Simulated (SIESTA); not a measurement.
Crystal: BiO.

```
Bi O
1.0
     1.99990    1.15464    3.12233
    -1.99990    1.15464    3.12233
     0.00000   -2.30928    3.12233
Bi O
1 1
Direct
  0.00727 0.00727 0.00727
  0.26773 0.26773 0.26773
```

The cell comes from a database or a generator and needn't be the stable form of this composition.

| Property | Result |
| --- | --- |
| Program | SIESTA 5.4.2 |
| Task | single point |
| Functional | PBEsol |
| Potentials or basis | PseudoDojo 0.4 standard (PBEsol files) |
| Basis | DZP (energy shift 0.003 Ry; two zetas on semicore shells) |
| Grid cutoff | 800 Ry |
| Energy shift | 0.003 Ry |
| k mesh | 8 × 8 × 8 |
| Occupations | fermi-dirac, width 0.05 eV |
| Spin | no spin polarisation |

On this cell: pressure -0.6 GPa; largest force 0.046 eV/Å; band gap on the k mesh none (metal or under the smearing width).

The same run follows on a disturbed copy (atoms moved at random, drawn with an rms of 0.05 Å):

```xyz
2
Lattice="1.9999 1.1546 3.1223 -1.9999 1.1546 3.1223 0.0000 -2.3093 3.1223" Properties=species:S:1:pos:R:3 pbc="T T T"
Bi   -0.0013    0.0391    0.0697
O    -0.0070    0.0260    2.5095
```

What changes?

The energy (extrapolated to zero smearing) moves by +0.1 meV/atom; pressure -0.6 GPa; largest force 0.056 eV/Å; band gap on the k mesh none (metal or under the smearing width).

Forces on the atoms (eV/Å):
```
Bi  -0.011 -0.029  0.047
O    0.012  0.028 -0.047
```

Stress tensor (GPa, compression positive):
```
-0.73 -0.06 -0.06
-0.06 -0.45 -0.13
-0.06 -0.13 -0.75
```

Caveats: spin-orbit coupling is left out, which moves the levels of the heavy elements; the basis of atomic orbitals isn't converged, which shifts pressures, moduli and gaps; an odd number of electrons without spin polarisation forces a metal; a magnetic or distorted state may lie lower.

Of two timed runs behind this (PBEsol single point; inputs of 2 atoms), the shorter took 33 s of wall time and the longer 38 s, on one thread of Intel Xeon Platinum 8488C (Sapphire Rapids). Launch command of the longer: `siesta BiO.fdf > BiO.out 2>&1`. The hosts were shared, so the times are rough.
